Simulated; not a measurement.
The system is HfTc.

```
Hf Tc
1.0
     3.27000    0.00000    0.00000
     0.00000    3.27000    0.00000
     0.00000    0.00000    3.27000
Hf Tc
1 1
Direct
  0.00000 0.00000 0.00000
  0.50000 0.50000 0.50000
```

Base run:

- Program: an electronic-structure code
- Functional: PBE
- Potentials or basis: all-electron LAPW, scalar-relativistic
- Cutoff: 255 eV (chosen from the basis error)
- Basis error allowed: 0.001 eV/atom
- k mesh: 8 × 8 × 8
- Occupations: gaussian, width 0.05 eV
- Spin: no spin polarisation

Its results: band gap on the k mesh none (metal or under the smearing width); pressure -0.5 GPa.

Task: The run is repeated on the same cell with these changes: functional from PBE to RPBE; occupations from gaussian, width 0.05 eV to gaussian, width 0.1 eV. What comes out?

Result: Band gap on the k mesh none (metal or under the smearing width); pressure 3.0 GPa.

Wall times with 2 atoms in the input: PBE single point, 18 s; RPBE single point, 18 s. They ran on one thread of Arm Neoverse V1. This isn't a like-for-like benchmark. The hosts were shared, so the times are rough. The program was a development build.
